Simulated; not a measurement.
Crystal: InGaP2.

```xyz
4
Lattice="2.0274 1.1705 6.6343 -2.0274 1.1705 6.6343 0.0000 -2.3410 6.6343" Properties=species:S:1:pos:R:3 pbc="T T T"
In    0.0000    0.0000    9.9466
Ga    0.0000    0.0000   19.8987
P     0.0000    0.0000    7.3650
P     0.0000    0.0000   17.5231
```

The cell comes from a database or a generator and needn't be the stable form of this composition.

* Program: an electronic-structure code
* Task: single point
* Functional: PBE
* Potentials or basis: all-electron LAPW, scalar-relativistic
* Cutoff: 273 eV (chosen from the basis error)
* Basis error allowed: 0.001 eV/atom
* k mesh: 8 × 8 × 8
* Occupations: fermi-dirac, width 0.05 eV
* Spin: no spin polarisation

On this cell: pressure 0.1 GPa; largest force 0.061 eV/Å; band gap on the k mesh 0.55 eV, direct.

The same run follows on a disturbed copy (atoms moved at random, drawn with an rms of 0.05 Å):

```xyz
4
Lattice="2.0274 1.1705 6.6343 -2.0274 1.1705 6.6343 0.0000 -2.3410 6.6343" Properties=species:S:1:pos:R:3 pbc="T T T"
In   -0.0198    0.0153    9.9334
Ga   -0.0021    0.1003   19.8656
P     0.0382    0.0231    7.4471
P    -0.0187    0.0197   17.5376
```

What changes?

The energy moves by +19.5 meV/atom; pressure 0.5 GPa; largest force 1.114 eV/Å; band gap on the k mesh 0.52 eV, direct.

Forces on the atoms (eV/Å):
```
In   0.009  0.018  0.533
Ga   0.183 -0.476  0.689
P   -0.213  0.460 -0.993
P    0.020 -0.001 -0.229
```

Stress tensor (GPa, compression positive):
```
-0.75  0.09 -0.16
 0.09 -0.31  0.27
-0.16  0.27  2.42
```

Caveats: spin-orbit coupling is left out, which moves the levels of the heavy elements.

A k mesh can miss the band edges.

Of two timed runs behind this (PBE single point; inputs of 4 atoms), the shorter needed 69 s of wall time and the longer 4.5 min, on 2 threads of Arm Neoverse V1. Launch command: `dft run input.yaml --threads 2 --pin off --max-ram 6144MiB --backend cpu --events-out ev --progress --plain --runs-dir out`. The hosts were shared with other jobs. The program was a development build.
